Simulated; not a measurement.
**Relaxation of SiTe₂**

All numbers below come from DFT r2SCAN, scalar-relativistic, plane waves, PAW. Run with 500 eV cutoff, 6×6×6 k-mesh, Gaussian smearing of 0.10 eV, no spin polarisation.

What was changed in SiO2: O → Te on all its sites, cell and atoms relaxed.

Command:

```bash
dft run input.yaml --threads 2 --pin off --max-ram 5120MiB --backend cpu --events-out ev --progress --plain --runs-dir out
```

Input:

```yaml
crystal:
  lattice:
    - [0.0, 7.8142732892, 10.3920547254]
    - [3.3170248647, 0.0, 10.3920547254]
    - [3.3170248647, 7.8142732892, 0.0]
  atoms:
    - { symbol: Si, position: [0.5588756446, 0.5588756446, 0.9411243554] }
    - { symbol: Si, position: [0.3088756446, 0.3088756446, 0.6911243554] }
    - { symbol: Si, position: [0.6911243554, 0.6911243554, 0.3088756446] }
    - { symbol: Si, position: [0.9411243554, 0.9411243554, 0.5588756446] }
    - { symbol: Te, position: [0.625, 0.125, 0.625] }
    - { symbol: Te, position: [0.625, 0.625, 0.125] }
    - { symbol: Te, position: [0.625, 0.625, 0.625] }
    - { symbol: Te, position: [0.125, 0.625, 0.625] }
    - { symbol: Te, position: [0.1574302427, 0.8425697573, 0.1574302427] }
    - { symbol: Te, position: [0.8425697573, 0.1574302427, 0.8425697573] }
    - { symbol: Te, position: [0.4074302427, 0.0925697573, 0.4074302427] }
    - { symbol: Te, position: [0.0925697573, 0.4074302427, 0.0925697573] }
basis:
  ecutwfc: 500
kpoints:
  mp_grid: { grid: [6, 6, 6] }
hamiltonian:
  xc: r2scan
scf:
  occupations: { method: gaussian, width: 0.1 }
output:
  forces: true
  stress: true
  eigenvalues: true
relax:
  adjacent_minimum: "off"
  f_tol: 0.01
  max_steps: 60
  cell: { stress_tol: 0.1 }
```

F is the free energy. Steps run on the plane waves of an earlier cell, but the last one, and at times one on the way, on a freshly chosen basis, so a repeated geometry can differ a little in energy.

Steps:

```json
{"step": "1", "F − F(1) (eV)": "0.0000", "largest force component (eV/Å)": "0.022", "V (Å³/atom)": "44.894", "P (GPa)": "0.04"}
{"step": "2", "F − F(1) (eV)": "-0.0005", "largest force component (eV/Å)": "0.018", "V (Å³/atom)": "44.870", "P (GPa)": "-0.02"}
{"step": "3", "F − F(1) (eV)": "-0.0007", "largest force component (eV/Å)": "0.003", "V (Å³/atom)": "44.905", "P (GPa)": "-0.01"}
{"step": "4", "F − F(1) (eV)": "-0.0007", "largest force component (eV/Å)": "0.003", "V (Å³/atom)": "44.905", "P (GPa)": "-0.01"}
```

Relaxed structure:

```yaml
crystal:
  lattice:
    - [0.00000, 7.80547, 10.38401]
    - [3.32417, 0.00000, 10.38401]
    - [3.32417, 7.80547, 0.00000]
  atoms:
    - { symbol: Si, position: [0.55855, 0.55855, 0.94145] }
    - { symbol: Si, position: [0.30855, 0.30855, 0.69145] }
    - { symbol: Si, position: [0.69145, 0.69145, 0.30855] }
    - { symbol: Si, position: [0.94145, 0.94145, 0.55855] }
    - { symbol: Te, position: [0.62500, 0.12500, 0.62500] }
    - { symbol: Te, position: [0.62500, 0.62500, 0.12500] }
    - { symbol: Te, position: [0.62500, 0.62500, 0.62500] }
    - { symbol: Te, position: [0.12500, 0.62500, 0.62500] }
    - { symbol: Te, position: [0.15704, 0.84296, 0.15704] }
    - { symbol: Te, position: [0.84296, 0.15704, 0.84296] }
    - { symbol: Te, position: [0.40704, 0.09296, 0.40704] }
    - { symbol: Te, position: [0.09296, 0.40704, 0.09296] }
```

Symmetry: Fddd, No. 70, orthorhombic system. The conventional cell has a = 6.648 Å, b = 15.611 Å, c = 20.768 Å, α = 90.00°, β = 90.00°, γ = 90.00°. Si (site symmetry 2) has 4 Te at 2.52 to 2.53 Å as nearest neighbours. Around Te (site symmetry -1) lie 2 Si at 2.53 Å. Te (site symmetry 2) has 2 Si at 2.52 Å as nearest neighbours.

The run converged. It took 11 min on 2 threads of AMD EPYC 7R43 64-Core Processor (Zen 3) (shared host), peak memory 4 GiB.